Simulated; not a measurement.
# Telling polymorphs of SrHfO3 apart by ⁸⁷Sr

Computed with an electronic-structure code: DFT, r2SCAN, plane waves and PAW, scalar-relativistic, 500 eV cutoff. Q(⁸⁷Sr) = 305.0 mb, I = 9/2. The cells come from the Materials Project (computed, not necessarily observed phases), with the atoms as given. Spin–orbit coupling is left out, which moves gradients at and beside heavy atoms (Hf) by some per cent and at some sites by far more.

Problem. Rank the structures by their largest ⁸⁷Sr |C_Q|, smallest first.
A.
SrHfO3
Space group Cmcm (No. 63); a = 8.1114, b = 8.2005, c = 8.1593 Å.

```
site  Wyckoff  site symmetry       x       y       z
 Sr1       4c            m2m  0.5000  0.5095  0.7500
 Sr3       4c            m2m  0.5000  0.0066  0.7500
  Hf       8d             -1  0.2500  0.7500  0.0000
  O9       8g            ..m  0.7071  0.7466  0.7500
 O13       8f            m..  0.5000  0.2810  0.5419
 O17       8e            2..  0.2830  0.0000  0.0000
```
B.
SrHfO3
Space group Pnma (No. 62); a = 5.7770, b = 8.1407, c = 5.7605 Å.

| site | Wyckoff | site symmetry | x | y | z |
| --- | --- | --- | --- | --- | --- |
| Sr | 4c | .m. | 0.5244 | 0.2500 | 0.5052 |
| Hf | 4b | -1 | 0.0000 | 0.0000 | 0.5000 |
| O9 | 8d | 1 | 0.2807 | 0.4652 | 0.7193 |
| O17 | 4c | .m. | 0.9866 | 0.2500 | 0.4337 |

Solution. B (31.4 MHz), A (61.2 MHz).

Run times: of two timed runs behind this (inputs of 20 atoms), the shorter needed 70 s of wall time and the longer 2 min, on one thread of Arm Neoverse V2 or Intel Xeon 6975P-C (Granite Rapids). Launch command of the longer: `dft run input.yaml --threads 1 --pin off --max-ram 3072MiB --backend cpu --events-out ev --progress --plain --runs-dir out`. The hosts were shared, and the program was a development build.
